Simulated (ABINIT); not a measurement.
# TaC (Fm-3m) in ABINIT: convergence with pawecutdg

Aim: find how far pawecutdg must go before the results for TaC settle, at PBE. This setting moves, with any that are tied to it; all else stays.

Everything below comes from runs of ABINIT 10.8.3 (patched build). Logs are shortened: lines on timing, memory, paths and dates and some standing lists are left out, and cuts for length are marked. The log counts tension as positive stress, the text compression.

**1. The crystal as given**

It takes space group Fm-3m (No. 225, cubic). Conventional cell: a = 4.446 Å, b = 4.446 Å, c = 4.446 Å, α = 90.00°, β = 90.00°, γ = 90.00°. Around Ta (site symmetry m-3m) lie 6 C at 2.22 Å. C (site symmetry m-3m) is surrounded by 6 Ta at 2.22 Å.

**2. With pawecutdg 19 Ha**

Contents of run.abi:

```
# Pseudopotentials
pp_dirpath "./"
pseudos "Ta.GGA_PBE-JTH.xml, C.GGA_PBE-JTH.xml"

# Structure
acell 3*1.0
rprim
     0.0000000000     4.2008611750     4.2008611750
     4.2008611750     0.0000000000     4.2008611750
     4.2008611750     4.2008611750     0.0000000000
ntypat 2
znucl 73 6
natom 2
typat 1 2
xcart
     0.0000000000     0.0000000000     0.0000000000
     2.2230000000     2.2230000000     2.2230000000 Angstrom

# Plane-wave basis
ecut 517.016339 eV
pawecutdg 19.0
pawxcdev 0

# k points
kptopt 1
ngkpt 10 10 10
nshiftk 1
shiftk 0.0 0.0 0.0

# Exchange and correlation
ixc 11

# Bands and occupations
nband 13
occopt 4
tsmear 0.1 eV

# SCF cycle
nstep 100
tolvrs 1.0e-9

# Output
iomode 3
prtwf 0
prtden 0
prteig 0
prtebands 0
enunit 1
```

Potentials or basis: JTH PAW PBE v2.0.

Command:

```bash
$ abinit run.abi > log 2>&1
```

It took 0.15 s on 1 thread of Arm Neoverse V1, shared host; peak memory 0.06 GiB.

The program refused the input.

**3. With pawecutdg 22.8**

Edit run.abi of step 2 so:

```diff
@@ -20,3 +20,3 @@
 ecut 517.016339 eV
-pawecutdg 19.0
+pawecutdg 22.8
 pawxcdev 0
```

Potentials or basis: JTH PAW PBE v2.0.

Command:

```bash
$ abinit run.abi > log 2>&1
```

Wall time 14 s (1 thread of Arm Neoverse V1, shared host); peak memory 0.09 GiB.

Results (log left out):

- Free energy: -1762.2538 eV
- Pressure: 6.7 GPa
- Band gap on the k mesh: none (metal or under the smearing width)
- Valence electrons inside the program's atomic spheres: Ta 10.69; C 2.51

**4. With pawecutdg 28.5**

Edit run.abi of step 3 so:

```diff
@@ -20,3 +20,3 @@
 ecut 517.016339 eV
-pawecutdg 22.8
+pawecutdg 28.5
 pawxcdev 0
```

Command:

```bash
$ abinit run.abi > log 2>&1
```

Run time: 16 s. Hardware: 1 thread of Arm Neoverse V1, shared host; peak memory 0.1 GiB.

Results (log left out):

```yaml
Free_energy: -1762.2449 eV
Pressure: 6.9 GPa
Band_gap_on_the_k_mesh: none (metal or under the smearing width)
Valence_electrons_inside_the_program's_atomic_spheres: Ta 10.73; C 2.48
```

**5. With pawecutdg 34.2**

Edit run.abi of step 4 so:

```diff
@@ -20,3 +20,3 @@
 ecut 517.016339 eV
-pawecutdg 28.5
+pawecutdg 34.2
 pawxcdev 0
```

Command:

```bash
$ abinit run.abi > log 2>&1
```

It took 15 s on 1 thread of Arm Neoverse V1, shared host; peak memory 0.1 GiB.

It converged, with:

| Property | Result |
| --- | --- |
| Free energy | -1762.2458 eV |
| Pressure | 6.4 GPa |
| Band gap on the k mesh | none (metal or under the smearing width) |
| Valence electrons inside the program's atomic spheres | Ta 10.71; C 2.46 |

**6. With pawecutdg 41.8**

Edit run.abi of step 5 so:

```diff
@@ -20,3 +20,3 @@
 ecut 517.016339 eV
-pawecutdg 34.2
+pawecutdg 41.8
 pawxcdev 0
```

Potentials or basis: JTH PAW PBE v2.0.

Command:

```bash
$ abinit run.abi > log 2>&1
```

Wall time 15 s (1 thread of Arm Neoverse V1, shared host); peak memory 0.1 GiB.

Results (log left out):

```
Free energy                                           : -1762.2499 eV
Pressure                                              : 6.6 GPa
Band gap on the k mesh                                : none (metal or under the smearing width)
Valence electrons inside the program's atomic spheres : Ta 10.71; C 2.50
```

**7. With pawecutdg 51.3**

Edit run.abi of step 6 so:

```diff
@@ -20,3 +20,3 @@
 ecut 517.016339 eV
-pawecutdg 41.8
+pawecutdg 51.3
 pawxcdev 0
```

Command:

```bash
$ abinit run.abi > log 2>&1
```

It took 15 s on 1 thread of Arm Neoverse V1, shared host; peak memory 0.11 GiB.

The run converged. Its results:

| Property | Result |
| --- | --- |
| Free energy | -1762.2478 eV |
| Pressure | 6.7 GPa |
| Band gap on the k mesh | none (metal or under the smearing width) |
| Valence electrons inside the program's atomic spheres | Ta 10.72; C 2.53 |

**8. With pawecutdg 62.7**

Edit run.abi of step 7 so:

```diff
@@ -20,3 +20,3 @@
 ecut 517.016339 eV
-pawecutdg 51.3
+pawecutdg 62.7
 pawxcdev 0
```

Potentials or basis: JTH PAW PBE v2.0.

Command:

```bash
$ abinit run.abi > log 2>&1
```

run.abo:

```text
.Version 10.8.3 of ABINIT
 Symmetries : space group Fm -3 m (#225); Bravais cF (face-center cubic)
================================================================================
 Values of the parameters that define the memory need of the present run
     intxc =       0    ionmov =       0      iscf =      17    lmnmax =      18
     lnmax =       6     mgfft =      24  mpssoang =       3    mqgrid =    3001
     natom =       2  nloc_mem =       2    nspden =       1   nspinor =       1
    nsppol =       1      nsym =      48    n1xccc =       1    ntypat =       2
    occopt =       4   xclevel =       2
       mpw =         600          nfft =       13824          nkpt =          47
 PAW method is used; the additional fine FFT grid is defined by:
   mgfftf=        45    nfftf =     91125
================================================================================
================================================================================

--------------------------------------------------------------------------------
------------- Echo of variables that govern the present computation ------------
--------------------------------------------------------------------------------
 -outvars: echo values of preprocessed input variables --------
            acell      1.0000000000E+00  1.0000000000E+00  1.0000000000E+00 Bohr
              amu      1.80947900E+02  1.20110000E+01
             ecut      1.90000000E+01 Hartree
           enunit           1
              ixc          11
         kptrlatt       10    0    0      0   10    0      0    0   10
          kptrlen      5.94091485E+01
            natom           2
            nband          13
            ngfft          24      24      24
          ngfftdg          45      45      45
             nkpt          47
            nstep         100
             nsym          48
           ntypat           2
           occopt           4
        pawecutdg      6.27000000E+01 Hartree
         pawxcdev           0
           prtden           0
[... 179 lines left out ...]
xc                  : -1.03573776484781E+01
Ewald energy        : -5.72222970290841E+01
psp_core            :  9.31978357437028E+00
local_psp           : -8.08530741058802E+00
PAW spherical_terms : -1.53803518608832E+01
internal            : -6.47614651749613E+01
'-kT*entropy'       :  2.94498628630156E-05
total_energy        : -6.47614357250984E+01
total_energy_eV     : -1.76224844135992E+03
...

--- !EnergyTermsDC
iteration_state     : {dtset: 1, }
comment             : '"Double-counting" decomposition of free energy'
band_energy         : -1.17746344004121E+01
Ewald energy        : -5.72222970290841E+01
psp_core            :  9.31978357437028E+00
xc_dc               : -1.17098644734122E+01
PAW spherical_terms :  6.62554661963729E+00
internal            : -6.47614657089009E+01
'-kT*entropy'       :  2.94498628630156E-05
total_energy_dc     : -6.47614362590380E+01
total_energy_dc_eV  : -1.76224845588916E+03
...

--- !EnergyTermsWithPAWCore
iteration_state     : {dtset: 1, }
comment             : 'Components of total free energy, including PAW core contributions'
Total energy        : -1.56430638536303E+04
Total energy DC     : -1.56430638541642E+04
Total energy (eV)   : -4.25669452591678E+05
Total energy DC (eV): -4.25669452606207E+05
...

 Cartesian components of stress tensor (hartree/bohr^3)
  sigma(1 1)= -2.22481543E-04  sigma(3 2)=  0.00000000E+00
  sigma(2 2)= -2.22481543E-04  sigma(3 1)=  0.00000000E+00
  sigma(3 3)= -2.22481543E-04  sigma(2 1)=  0.00000000E+00

-Cartesian components of stress tensor (GPa)         [Pressure=  6.5456E+00 GPa]
- sigma(1 1)= -6.54563298E+00  sigma(3 2)=  0.00000000E+00
- sigma(2 2)= -6.54563298E+00  sigma(3 1)=  0.00000000E+00
- sigma(3 3)= -6.54563298E+00  sigma(2 1)=  0.00000000E+00

== END DATASET(S) ==============================================================
================================================================================

 -outvars: echo values of variables after computation  --------
            acell      1.0000000000E+00  1.0000000000E+00  1.0000000000E+00 Bohr
           etotal     -6.4761436259E+01
            fcart     -0.0000000000E+00 -0.0000000000E+00 -0.0000000000E+00
                      -0.0000000000E+00 -0.0000000000E+00 -0.0000000000E+00
            rprim      0.0000000000E+00  4.2008611750E+00  4.2008611750E+00
                       4.2008611750E+00  0.0000000000E+00  4.2008611750E+00
                       4.2008611750E+00  4.2008611750E+00  0.0000000000E+00
           strten     -2.2248154284E-04 -2.2248154284E-04 -2.2248154284E-04
                       0.0000000000E+00  0.0000000000E+00  0.0000000000E+00
           xangst      0.0000000000E+00  0.0000000000E+00  0.0000000000E+00
                       2.2229999985E+00  2.2229999985E+00  2.2229999985E+00
             xred      0.0000000000E+00  0.0000000000E+00  0.0000000000E+00
                       5.0000000000E-01  5.0000000000E-01  5.0000000000E-01
 Calculation completed.
```

Wall time 16 s (1 thread of Arm Neoverse V1, shared host); peak memory 0.12 GiB.

Results:

* Free energy: -1762.2485 eV
* Pressure: 6.5 GPa
* Band gap on the k mesh: none (metal or under the smearing width)
* Valence electrons inside the program's atomic spheres: Ta 10.71; C 2.48

**9. The series at a glance**

| pawecutdg | energy less the tightest run (meV/atom) | pressure (GPa) | SCF cycles | CPU time (s) | peak memory (GiB) |
| --- | --- | --- | --- | --- | --- |
| 19 Ha | refused | - | - | - | - |
| 22.8 | -2.69 | 6.71 | 12 | 14 | 0.09 |
| 28.5 | 1.76 | 6.89 | 13 | 16 | 0.1 |
| 34.2 | 1.35 | 6.38 | 13 | 15 | 0.1 |
| 41.8 | -0.74 | 6.63 | 13 | 15 | 0.1 |
| 51.3 | 0.30 | 6.66 | 13 | 15 | 0.11 |
| 62.7 | 0.00 | 6.55 | 14 | 16 | 0.12 |

Against the tightest run, the energy stays within 1 meV/atom from 41.8 on. Not settled before the last step: the pressure (to 0.1 GPa). The tightest run that finished is the yardstick and may itself not be fully converged.
